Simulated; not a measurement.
# Sensitivity of the gradients in AlH12N3O15 to the input

Cell: an entry of the Crystallography Open Database (COD) whose atoms were relaxed with PBE, the cell held.

```cif
data_AlH12N3O15
_symmetry_space_group_name_H-M 'C2/c'
_symmetry_Int_Tables_number 15
_cell_length_a 11.6190
_cell_length_b 12.1130
_cell_length_c 8.5230
_cell_angle_alpha 90.000
_cell_angle_beta 95.500
_cell_angle_gamma 90.000
loop_
_atom_site_label
_atom_site_type_symbol
_atom_site_symmetry_multiplicity
_atom_site_Wyckoff_symbol
_atom_site_fract_x
_atom_site_fract_y
_atom_site_fract_z
Al Al 4 c 0.2500 0.2500 0.0000
H3 H 8 f 0.3804 0.1324 0.2028
H7 H 8 f 0.6351 0.7094 0.2422
H11 H 8 f 0.8892 0.9027 0.1136
H15 H 8 f 0.7863 0.9594 0.9988
H19 H 8 f 0.6944 0.8296 0.2686
H23 H 8 f 0.4585 0.1813 0.0666
N27 N 4 e 0.5000 0.5439 0.2500
N29 N 8 f 0.6402 0.8967 0.5190
O33 O 8 f 0.8264 0.8881 0.0271
O37 O 8 f 0.5793 0.8122 0.4877
O41 O 8 f 0.3809 0.1822 0.1096
O45 O 8 f 0.6315 0.0483 0.1426
O49 O 8 f 0.5822 0.5937 0.3248
O53 O 8 f 0.6825 0.7666 0.1941
O57 O 8 f 0.7117 0.9265 0.4235
O61 O 4 e 0.5000 0.4379 0.2500
```

One atom of each set is listed; the run and its k-mesh use a cell of 62 atoms with edges of 8.39, 8.39, 8.52 Å.

Reference run. Computed with an electronic-structure code: DFT, PBE, plane waves and PAW, scalar-relativistic, 420 eV cutoff, Γ-centred 3×3×3 k-points, Fermi–Dirac smearing 0.02 eV.

**Question.** The input is changed as follows: `basis.ecutwfc`: not typed → 300 eV. What happens to V_zz (10²¹ V/m²) and η?

**Answer.** 

```json
{"site": "H19", "V_zz reference": "3.05", "η reference": "0.17", "V_zz changed": "2.93", "η changed": "0.17"}
{"site": "H23", "V_zz reference": "2.63", "η reference": "0.19", "V_zz changed": "2.52", "η changed": "0.20"}
{"site": "N27", "V_zz reference": "-1.16", "η reference": "0.30", "V_zz changed": "-1.38", "η changed": "0.16"}
{"site": "N29", "V_zz reference": "-1.13", "η reference": "0.13", "V_zz changed": "-1.36", "η changed": "0.07"}
{"site": "O33", "V_zz reference": "-13.75", "η reference": "0.51", "V_zz changed": "-13.22", "η changed": "0.52"}
{"site": "O37", "V_zz reference": "20.8", "η reference": "0.77", "V_zz changed": "20.2", "η changed": "0.75"}
{"site": "O41", "V_zz reference": "-14.35", "η reference": "0.50", "V_zz changed": "-13.76", "η changed": "0.50"}
{"site": "O45", "V_zz reference": "20.9", "η reference": "0.82", "V_zz changed": "20.3", "η changed": "0.80"}
{"site": "O49", "V_zz reference": "20.7", "η reference": "0.86", "V_zz changed": "20.2", "η changed": "0.84"}
{"site": "O53", "V_zz reference": "-14.74", "η reference": "0.49", "V_zz changed": "-14.15", "η changed": "0.50"}
{"site": "O57", "V_zz reference": "20.8", "η reference": "0.58", "V_zz changed": "20.2", "η changed": "0.56"}
{"site": "O61", "V_zz reference": "21.2", "η reference": "0.50", "V_zz changed": "20.5", "η changed": "0.49"}
```

The largest change of V_zz is on O61, from 21.2 to 20.5. In per cent, |V_zz| changes by -4 on H, +19 to +20 on N, -4 to -3 on O (all sites that start above 0.5). The table leaves out 5 of the 17 sites, with |V_zz| up to 2.99; their tensors move by 0.13 at most along any direction. The statements above cover all sites. At these positions, which the reference run relaxed to, the changed run has forces up to 0.4 eV/Å, so its atoms aren't at their own equilibrium. New warnings: cutoff below recommended. In the changed run the cutoff of 300 eV lies below the one recommended for these PAW files, so its values aren't converged ones.

On the reference run: The lattice is static: at room temperature water may turn and average the couplings of its hydrogen. The entry's hydrogen positions were far off; the other atoms hardly move on relaxation.

Cost: of two timed runs behind this (inputs of 62 atoms), the shorter needed 77 s of wall time and the longer 9.2 min, on one thread of Arm Neoverse V2. Launch command: `dft run input.yaml --threads 1 --pin off --max-ram 3072MiB --backend cpu --events-out ev --progress --plain --runs-dir out`. The hosts were shared with other jobs. The program was a development build.
